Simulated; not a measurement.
CsCl, DFT, PBE, PAW with the program's default frozen-core files, fully relativistic files with spin-orbit coupling, run on 1 thread of Arm Neoverse V1 on a shared host.

The cell is COD entry 9008620, as deposited and not checked against the literature; nothing was relaxed.

Command: `dft run input.yaml --threads 1 --pin off --max-ram 2048MiB --backend cpu --events-out ev --progress --plain --runs-dir out`

```yaml
crystal:
  lattice:
    - [0.0, 3.51, 3.51]
    - [3.51, 0.0, 3.51]
    - [3.51, 3.51, 0.0]
  atoms:
    - { symbol: Cs, position: [0.0, 0.0, 0.0] }
    - { symbol: Cl, position: [0.5, 0.5, 0.5] }
kpoints:
  mp_grid: { grid: [6, 6, 6] }
  band_path:
    path:
      - [0.0, 0.0, 0.0]
      - [0.5, 0.0, 0.5]
      - [0.625, 0.25, 0.625]
      - [0.375, 0.375, 0.75]
      - [0.0, 0.0, 0.0]
      - [0.5, 0.5, 0.5]
      - [0.5, 0.25, 0.75]
      - [0.5, 0.0, 0.5]
    npoints: 5
scf:
  occupations: { method: fermi_dirac, width: 0.02 }
hamiltonian:
  xc: pbe
  pseudopotentials: { kind: paw_fr }
output:
  forces: true
  stress: true
  eigenvalues: true
  efg: { contact_densities: true }
  write_density: true
  write_potential: true
  elf: true
  volumetric_format: npy
magnetization:
  noncollinear: true
  spin_orbit: true
```

(1) How large is the problem that the program sets up?

(2) About how long does it take, and how much memory does it use?

(3) And the same cell and mesh by LAPW (all electrons), asked for forces, stress, eigenvalues, noncollinear, spin_orbit and the same band path, on the same hardware?

Answers

(1) 16 irreducible k-points, 1687 plane waves at Γ, 24 bands.

(2) 24 s of wall time for 7 SCF iterations, with a peak of 0.61 GiB. Times on shared machines scatter by tens of per cent.

(3) 57 s, peak memory 0.37 GiB.
